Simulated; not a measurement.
The system is EuO.

```
Eu O
1.0
     0.00000    2.57195    2.57195
     2.57195    0.00000    2.57195
     2.57195    2.57195    0.00000
Eu O
1 1
Direct
  0.00000 0.00000 0.00000
  0.50000 0.50000 0.50000
```

- Program: an electronic-structure code
- Task: relaxation of cell and atoms
- Functional: PBE
- Potentials or basis: built-in PAW
- Cutoff: 420 eV (not typed: the program's choice for these potentials)
- k mesh: 9 × 9 × 9
- Occupations: fermi-dirac, width 0.05 eV
- Spin: collinear spin, ferromagnetic start
- Starting moments: [7.0, 0.0] μB

At the start: volume 17.01 Å³/atom.

Where does the relaxation end?

It ends after 7 steps and the volume is 16.22 Å³/atom (-4.7 %); space group Fm-3m (No. 225, to 0.05 Å); moment 6.96 μB per cell.

The path:
| step | energy change (eV) | largest force (eV/Å) | volume (Å³) |
| --- | --- | --- | --- |
| 1 | 0.0000 | 0.0000 | 34.03 |
| 2 | -0.0099 | 0.0000 | 31.13 |
| 3 | -0.0244 | 0.0000 | 32.59 |
| 4 | -0.0248 | 0.0000 | 32.50 |
| 5 | -0.0214 | 0.0000 | 32.50 |
| 6 | -0.0216 | 0.0000 | 32.44 |
| 7 | -0.0215 | 0.0000 | 32.44 |

Final structure:
```xyz
2
Lattice="0.0000 2.5314 2.5314 2.5314 0.0000 2.5314 2.5314 2.5314 0.0000" Properties=species:S:1:pos:R:3 pbc="T T T"
Eu    0.0000    0.0000    0.0000
O     2.5314    2.5314    2.5314
```

Caveat: the plane-wave basis is chosen anew once the cell has moved, so the energies of steps on either side of that aren't comparable; the pressure holds a Pulay correction of +0.4 GPa for the finite cutoff; a cell with one magnetic atom can't hold antiferromagnetic order, which such compounds often take; without U or exact exchange the f levels are misplaced, which can close gaps and shift moments and volumes.

The PBE cell relaxation behind this (2 atoms in its input) needed 12 s on 2 threads of Arm Neoverse V1, with a peak memory of 0.32 GiB. The command was `dft run input.yaml --threads 2 --pin off --max-ram 5632MiB --backend cpu --events-out ev --progress --plain --runs-dir out`. The host was shared, and the program was a development build.
